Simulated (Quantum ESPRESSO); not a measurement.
# TiRh in Quantum ESPRESSO: the effect of functional

TiRh:

```
Rh Ti
1.0
     3.11520    0.00000    0.00000
     0.00000    3.11520    0.00000
     0.00000    0.00000    3.11520
Rh Ti
1 1
Direct
  0.00000 0.00000 0.00000
  0.50000 0.50000 0.50000
```

The cell comes from a database or a generator and needn't be the stable form of this composition.

Alike in all runs:

- Program: Quantum ESPRESSO 7.5
- Task: phonons
- Cutoff: 612 eV
- Density cutoff: 4898 eV
- k mesh: 6 × 6 × 6
- Occupations: cold, width 0.2 eV
- Spin: no spin polarisation

Each run relaxes the cell or the atoms first.

| functional | potentials or basis | relaxed volume (Å³/atom) | highest phonon frequency (cm⁻¹) |
| --- | --- | --- | --- |
| LDA | GBRV 1.5 LDA | ? | ? |
| PBE | GBRV 1.5 PBE | 15.06 | 178 |
| PBEsol | GBRV 1.5 PBEsol | 14.51 | 190 |
| RPBE | GBRV 1.5 PBE | 15.38 | 171 |
| AM05 | GBRV 1.5 PBE | 14.49 | 195 |
| revPBE | GBRV 1.5 PBE | 15.29 | 173 |
| vdW-DF-cx | GBRV 1.5 PBE | 14.57 | 191 |

Question: What does the run with functional LDA give?

Answer: Relaxed volume 14.15 Å³/atom; highest phonon frequency 191 cm⁻¹.

Caveats: the mesh is thin for the phonons of a metal; the potentials were made for another functional, which shifts forces and pressure (some runs).

Wall time of the runs: PBEsol phonon run, 3 min; LDA phonon run, 3.1 min; revPBE phonon run, 3.1 min; PBE phonon run, 3.2 min; AM05 phonon run, 3.2 min; RPBE phonon run, 3.3 min; vdW-DF-cx phonon run, 7.4 min. They ran on one thread of Arm Neoverse V1. Each time covers all that its run computed. The hosts were shared, so the times are rough.
